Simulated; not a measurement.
# Does relaxation matter for the field gradients of AlAs with Hf replacing Al?

Start: a supercell of AlAs (zinc blende type, F-43m) built from a structure deposited in the COD, with all atoms left at the host's positions.

Space group F-43m (No. 216); a = 16.9824 Å.

```csv
site,Wyckoff,site symmetry,x,y,z
Hf,4a,-43m,0.0000,0.0000,0.0000
Al2,48h,..m,0.1667,0.0000,0.1667
Al5,16e,.3m,0.3333,0.8333,0.1667
Al9,16e,.3m,0.6667,0.6667,0.3333
Al15,24f,2.mm,0.5000,0.6667,0.5000
As28,16e,.3m,0.0833,0.9167,0.0833
As29,24g,2.mm,0.2500,0.9167,0.2500
As33,48h,..m,0.5833,0.7500,0.4167
As41,16e,.3m,0.4167,0.5833,0.4167
As54,4c,-43m,0.7500,0.2500,0.7500
```

One atom of each set is listed; the run and its k-mesh use a cell of 54 atoms with edges of 12.01, 12.01, 12.01 Å.

Computed with an electronic-structure code: DFT, PBE, plane waves and PAW, scalar-relativistic, 420 eV cutoff, Γ-centred 2×2×2 k-points, Fermi–Dirac smearing 0.01 eV, cell charge +1.

The largest force at the start is 1.5 eV/Å. Relaxing the ions at fixed cell moves them by 0.114 Å at most (atom 28, As) and 0.040 Å rms.

```
site  moved (Å)              first shell before               first shell after  V_zz before (10²¹ V/m²)  η before
  Hf      0.000                  4 As at 2.45 Å                  4 As at 2.57 Å                     0.00         –
 Al2      0.051                  4 As at 2.45 Å             4 As at 2.44–2.47 Å                     0.76      0.08
 Al5      0.013                  4 As at 2.45 Å             4 As at 2.44–2.45 Å                   -0.095      0.00
 Al9      0.004                  4 As at 2.45 Å                  4 As at 2.45 Å                    -0.10      0.00
Al15      0.008                  4 As at 2.45 Å                  4 As at 2.45 Å                   -0.070      0.91
As28      0.114  1 Hf at 2.45 Å, 3 Al at 2.45 Å  3 Al at 2.47 Å, 1 Hf at 2.57 Å                   -10.46      0.00
As29      0.011                  4 Al at 2.45 Å             4 Al at 2.44–2.45 Å                     2.12      0.33
As33      0.009                  4 Al at 2.45 Å             4 Al at 2.44–2.45 Å                    -0.96      0.11
As41      0.003                  4 Al at 2.45 Å             4 Al at 2.44–2.45 Å                   -0.026      0.00
```

**Question.** How do the gradients change?

**Answer.** 

```tsv
site	V_zz after	η after	change of V_zz
Hf	0.00	–	0.00
Al2	0.96	0.14	+0.20
Al5	-0.19	0.00	-0.10
Al9	-0.090	0.00	+0.01
Al15	-0.12	0.79	-0.05
As28	-8.40	0.00	+2.06
As29	-0.61	0.82	–
As33	0.55	0.58	–
As41	0.033	0.00	+0.06
```

The largest change of V_zz along a kept axis is on As28, from -10.46 to -8.40. In per cent, |V_zz| changes by +26 on Al, -20 on As (all sites that start above 0.5, bar those whose gradient vanishes or changes sign or whose main axis turns by over 40°). On Al2 V_xx and V_yy change places (or their axes turn by over 50°), so the two values of η hide a larger change. V_zz changes sign on As41 (same axis). On As29, As33 the largest principal value lies along another axis in the second run, so the two V_zz can't be compared directly. Other sites without a gradient aren't listed.

The defect repeats with the cell of 54 atoms, so it feels its images: sites between two images don't show the values beside a lone defect, and zeros or small values of η there can come from the images' arrangement. A uniform background compensates the cell's charge. Without spin–orbit coupling the gradients at and beside Hf can be off by some per cent, at some sites by more.
Before: The neighbours have not yet relaxed around the defect (largest force 1.5 eV/Å), so a real crystal will differ.
After: The relaxation keeps the site symmetry -43m of the start, so the impurity can't leave its site; a start off the site could end lower.

Cost: of two timed runs behind this (inputs of 54 atoms), the shorter needed 38 s of wall time and the longer 1.7 min, on 4 threads of Arm Neoverse V2. Launch command: `dft run input.yaml --threads 4 --pin off --max-ram 8192MiB --backend cpu --events-out ev --progress --plain --runs-dir out`. The machines were shared, and the program was a development build.
